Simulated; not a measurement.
How far is PAW off for ScF3?

```xyz
4
Lattice="2.8727 1.6586 2.3561 -2.8727 1.6586 2.3561 0.0000 -3.3171 2.3561" Properties=species:S:1:pos:R:3 pbc="T T T"
Sc    0.0000    0.0000    0.0000
F    -1.4031    2.4303    3.5342
F    -1.4031   -2.4303    3.5342
F     2.8063    0.0000    3.5342
```

Atom numbers follow the list: Sc1, F2, F3, F4.

The conventional cell has a = 5.745 Å, b = 5.745 Å, c = 7.068 Å, α = 90.00°, β = 90.00°, γ = 120.00°. Sc (atom 1) has 6 F at 2.04 Å as nearest neighbours. F (atom 2) has 2 Sc at 2.04 Å as nearest neighbours.

The cell is the one relaxed in the Materials Project (mp-559092), not relaxed further here; entries there can be hypothetical.

Levels of theory: DFT, LDA, PAW with the program's default frozen-core files, scalar-relativistic; DFT, LDA, all-electron PAW with datasets made for the crystal, scalar-relativistic; DFT, LDA, all-electron LAPW, scalar-relativistic.

For PAW: a Γ-centred 8×8×8 k mesh, Fermi–Dirac smearing of 0.01 eV, cutoff 420 eV, no spin polarisation; the PAW files were made with PBE, and the program remakes their frozen cores for this functional. The crystal-made all-electron datasets (AE datasets) take a cutoff of 380 eV at this cell. LAPW targets a basis error of 1 meV/atom. The runs share mesh, smearing and spin set-up. Plane-wave (PAW) pressures include the program's estimate of the Pulay term.

Stress and pressure are positive in compression.

Levels count from the top of the valence band.

```tsv
quantity	PAW	AE datasets	LAPW
pressure (GPa)	-6.62	-6.57	-6.57
force on F2, y (eV/Å)	0.089	0.088	0.088
band gap (eV)	5.989	5.987	5.986
highest filled level at F (eV)	-0.008	-0.009	-0.009
lowest empty level at F (eV)	6.855	6.855	6.855
highest filled level at L (eV)	-0.523	-0.524	-0.524
lowest empty level at L (eV)	6.037	6.035	6.035
highest filled level at S0 (eV)	-0.008	-0.009	-0.009
lowest empty level at S0 (eV)	6.855	6.855	6.855
field gradient Vzz at Sc1 (10²¹ V/m²)	-0.09	-0.10	–
field gradient Vzz at F2 (10²¹ V/m²)	6.41	6.34	–
```

PAW's pressure differs from the LAPW value by -0.05 GPa.

Timing: 3 timed runs behind this (inputs of 4 atoms) took 31 to 49 s of wall time each, on one thread (processor not recorded). Launch command: `dft run input.yaml --threads 1 --pin off --max-ram 3072MiB --backend cpu --events-out ev --progress --plain --runs-dir out`. The program was a development build.
